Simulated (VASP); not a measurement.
A run of VASP 6.6.1 is set up as follows.

The input INCAR:

```
ALGO = Fast ; EDIFF = 1E-6
ENCUT = 520 ; GGA = PE
ISIF = 2 ; ISMEAR = 0
ISYM = 0 ; LASPH = T
LCHARG = F ; LREAL = Auto
LWAVE = F ; NBANDS = 90
NELM = 100 ; PREC = Accurate
SIGMA = 0.1
```

The input KPOINTS:

```
Automatic mesh
0
Gamma
  2 2 2
  0.5 0.5 0.5
```

POSCAR

```
InTe
1.0
    7.2200000000      0.0000000000      0.0000000000
    0.0000000000     -7.2200000000      0.0000000000
    0.0000000000      0.0000000000     -7.2200000000
In Te
8 8
Direct
    0.0000000000      0.5000000000      0.5000000000
    0.0000000000      0.5000000000      0.0000000000
    0.0000000000      0.0000000000      0.5000000000
    0.0000000000      0.0000000000      0.0000000000
    0.5000000000      0.5000000000      0.5000000000
    0.5000000000      0.5000000000      0.0000000000
    0.5000000000      0.0000000000      0.5000000000
    0.5000000000      0.0000000000      0.0000000000
    0.2500000000      0.2500000000      0.2500000000
    0.2500000000      0.2500000000      0.7500000000
    0.2500000000      0.7500000000      0.2500000000
    0.2500000000      0.7500000000      0.7500000000
    0.7500000000      0.2500000000      0.2500000000
    0.7500000000      0.2500000000      0.7500000000
    0.7500000000      0.7500000000      0.2500000000
    0.7500000000      0.7500000000      0.7500000000
```

Potentials or basis: VASP PAW PBE potentials, release 64 (In_d, Te).

Launch:

```sh
$ cat potpaw_PBE.64/In_d/POTCAR potpaw_PBE.64/Te/POTCAR > POTCAR
$ mpirun -np 1 vasp_std > vasp.out
```

**Question.** Predict the band gap on the k mesh.

**Answer.** 1.11 eV.

**Question.** Estimate the pressure.

**Answer.** 12.8 GPa.

Caveat: spin-orbit coupling is left out, which moves the levels of the heavy elements. A k mesh can miss the band edges.

The PBE single point behind this (16 atoms in its input) took 2.6 min of wall time on one MPI rank of AMD EPYC 9R45 (Zen 5). The host was shared with other jobs, which can slow a run.
